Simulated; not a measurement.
**Convergence of PaO**

```xyz
2
Lattice="0.0000 2.4613 2.4613 2.4613 0.0000 2.4613 2.4613 2.4613 0.0000" Properties=species:S:1:pos:R:3 pbc="T T T"
Pa    2.4613    2.4613    2.4613
O     0.0000    0.0000    0.0000
```

Atom numbers follow the list: Pa1, O2.

The cell is COD entry 1537781, as deposited and not checked against the literature; nothing was relaxed.

Where the f shell is localised, expect the real compound to differ from this run without U.

No spin–orbit coupling, which matters for the heavy atoms here.

Computed with DFT, PBE, all-electron LAPW, scalar-relativistic.

The runs use a Γ-centred 9×9×9 k mesh, Fermi–Dirac smearing of 0.03 eV, basis error target 0.25 meV/atom, no spin polarisation. One setting is then changed at a time.

```csv
LAPW cutoff (eV),free energy less the base's (meV/atom),P (GPa)
338 (base),0.0,1.95
150,?,?
260,0.6,1.95
400,-0.1,1.95
500,-0.1,1.95
```

Question: Fill in "P (GPa)" for the row "150".

Answer: 2.27.

Question: Fill in "free energy less the base's (meV/atom)" for the row "150".

Answer: 33.0.

Run times: 5 timed runs behind this (inputs of 2 atoms) needed 12 to 29 s of wall time each (median 17 s), on one thread (processor not recorded). The program was a development build.
